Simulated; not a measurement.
# NiPt3: properties at the relaxed cell

The task here is to estimate one member of a computed series from the others.

Method: DFT PBEsol, scalar-relativistic, plane waves, PAW.

1 further run of the same task is left out (set aside as unsound or not needed).

## Starting point

Symmetry: Pm-3m, No. 221, cubic system. The conventional cell has a = 3.824 Å, b = 3.824 Å, c = 3.824 Å, α = 90.00°, β = 90.00°, γ = 90.00°. Ni (site symmetry m-3m) has 12 Pt at 2.70 Å as nearest neighbours. Pt (site symmetry 4/mmm) is surrounded by 4 Ni at 2.70 Å and 8 Pt at 2.70 Å.

Structure file:

```
Ni Pt
1.0
     3.82401    0.00000    0.00000
     0.00000    3.82401    0.00000
     0.00000    0.00000    3.82401
Ni Pt
1 3
Cartesian
  0.0000 0.0000 0.0000
  0.0000 1.9120 1.9120
  1.9120 0.0000 1.9120
  1.9120 1.9120 0.0000
```

It goes back to an entry of the Materials Project, which need not be the stable form.

It is the result of an earlier relaxation at this level (volume 13.98 Å³/atom; gap on the mesh: none (metal), site moments up to 0.6 μB).

The first run:

File input.yaml:

```yaml
crystal:
  lattice:
    - [3.8240121856, 0.0, 0.0]
    - [0.0, 3.8240121856, 0.0]
    - [0.0, 0.0, 3.8240121856]
  atoms:
    - { symbol: Ni, position: [0.0, 0.0, 0.0], spin: 0.7 }
    - { symbol: Pt, position: [0.0, 0.5, 0.5], spin: 0.14 }
    - { symbol: Pt, position: [0.5, 0.0, 0.5], spin: 0.14 }
    - { symbol: Pt, position: [0.5, 0.5, 0.0], spin: 0.14 }
basis:
  ecutwfc: 420
kpoints:
  mp_grid: { grid: [12, 12, 12] }
  band_path:
    path:
      - [[0.0, 0.0, 0.0], [0.0, 0.5, 0.0], [0.5, 0.5, 0.0], [0.0, 0.0, 0.0], [0.5, 0.5, 0.5], [0.0, 0.5, 0.0]]
      - [[0.5, 0.5, 0.5], [0.5, 0.5, 0.0]]
    npoints: 14
hamiltonian:
  xc: pbesol
scf:
  occupations: { method: gaussian, width: 0.1 }
  n_extra_bands: 10
output:
  forces: true
  stress: true
  eigenvalues: true
  populations: true
  dos: { projected: true, de: 0.02, nscf_kmesh: { grid: [18, 18, 18] } }
  bader: true
magnetization:
  spin_polarized: true
checkpoint:
  read: start.run
  write: ck
  compress: false
  write_wavefunctions: false
  write_every: 100000
```

Started as:

```sh
dft run input.yaml --threads 1 --pin off --max-ram 2560MiB --backend cpu --events-out ev --progress --plain --runs-dir out
```

Among the steps run: Electronic structure at the relaxed geometry; The cell as listed, for comparison; The cell scaled to 0.97 of its volume; Volume × 1.03; Point at V/V0 = 0.94; The cell scaled to 1.06 of its volume; Point at V/V0 = 0.91; The cell scaled to 1.10 of its volume; Volume × 0.88.

One of the session's tables, all rows but one given; the rest of the session is left out.

It belongs to the step «Energy against volume». 

```
volume (Å³/atom)  energy above the lowest point (meV/atom)  pressure (GPa)  largest moment (μB)
          12.302                                     222.1           48.50                 0.52
          12.722                                     116.5           32.82                 0.55
          13.141                                         ?               ?                    ?
          13.560                                      11.2            8.99                 0.61
          13.980                                       0.0            0.03                 0.64
          14.399                                      10.2           -7.38                 0.67
          14.818                                      38.0          -13.50                 0.70
          15.378                                      97.3          -19.99                 0.75
```

Q: Estimate the row for volume (Å³/atom) = 13.141 from the others.

Worked estimate for «energy above the lowest point (meV/atom)». A straight line through the neighbours (12.722, 116.5) and (13.560, 11.2) gives 116.5 + (11.2 − 116.5) × (13.141 − 12.722) / (13.560 − 12.722) = 63.9; a parabola fitted to 4 rows on both sides gives 48.2.

The run gave: energy above the lowest point (meV/atom): 48.3; pressure (GPa): 19.80; largest moment (μB): 0.58. In «energy above the lowest point (meV/atom)» the line misses by +15.6 and the parabola by -0.1.

Limits of these values: Warnings in the runs' records: stability check not made.

Timing: 10 of the runs behind this (inputs of 4 atoms) took 16 to 84 s of wall time each (median 19 s), on one thread of AMD EPYC 7R43 (Zen 3) or Intel Xeon 6975P-C (Granite Rapids). Among them: PBEsol single point (8 runs), 16 to 43 s each; PBEsol cell relaxation, 84 s. This isn't a like-for-like benchmark. The hosts were shared with other jobs. The program was a development build.
